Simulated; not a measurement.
A 2-atom cell of CsI (Fm-3m) from a materials database, relaxed with r2SCAN, was run under altered settings. All numbers are computed, without spin polarisation but where a row says otherwise.

```
CELL_PARAMETERS angstrom
0.00000 3.89277 3.89277
3.89277 0.00000 3.89277
3.89277 3.89277 0.00000
ATOMIC_POSITIONS crystal
Cs 0.00000 0.00000 0.00000
I 0.50000 0.50000 0.50000
```

The base run's other keys:
```yaml
kpoints:
  mp_grid: { grid: [4, 4, 4] }
hamiltonian:
  xc: hse06
scf:
  occupations: { method: fixed }
  n_extra_bands: 4
```

It takes 11 iterations with 2277 plane waves at 420 eV and 8 k points, and leaves a mean stress of +0.11 GPa. The gap over this mesh is 4.887 eV. It ran on 4 threads of Intel(R) Xeon(R) Processor @ 2.50GHz (Skylake/Cascade Lake), with other jobs on the host.

Outcomes, with energy and stress as changes against the base:
```
                                     setting    outcome  ΔF (meV/atom)  Δ mean stress (GPa)  gap on the mesh (eV)  iterations  wall time
                          hamiltonian.xc: hf  converged              –                 +1.4                10.558          17       47 s
PBE hybrid, exx coeff 0.15, omega 0.2078 1/Å  converged              –                 +0.1                 4.498           9       35 s
   PBE hybrid, exx coeff 0.75, omega 0.1 1/Å  converged              –                 -0.3                 7.921          15       44 s
               scf.occupations: gaussian 0.5  converged            0.0                  0.0                 4.887          11       37 s
```
A dash marks a value that wasn't obtained or can't be compared. Stress is positive in compression. The base took 37 s.

- hamiltonian.xc: hf. The mean stress moves by +1.4 GPa and the gap on the mesh by +5.671 eV (to 10.558). It's another functional on the same cell, so totals aren't comparable.
- PBE hybrid, exx coeff 0.15, omega 0.2078 1/Å. That is 15 % exact exchange, screened with ω = 0.2078 1/Å, against HSE06's 25 % screened at 0.208 1/Å. The mean stress moves by +0.1 GPa and the gap on the mesh by -0.389 eV (to 4.498). Totals of different functionals aren't comparable.
- PBE hybrid, exx coeff 0.75, omega 0.1 1/Å. That is 75 % exact exchange, screened with ω = 0.1 1/Å, against HSE06's 25 % screened at 0.208 1/Å. The mean stress moves by -0.3 GPa and the gap on the mesh by +3.034 eV (to 7.921). Totals of different functionals aren't comparable. The program warns that on this mesh the truncation of the exchange isn't bounded, so part of the change can be an error of the mesh.

Within 1 meV an atom, 0.1 GPa and 0.005 eV of the base stay: scf.occupations: gaussian 0.5.

No spin-orbit coupling is included; it can move band edges with weight on the heavy atoms by tenths of an eV.

The program warns that its thresholds are loose for a hybrid's stress.

The meshes of the hybrids are coarse, so their gaps aren't converged to the digits shown.
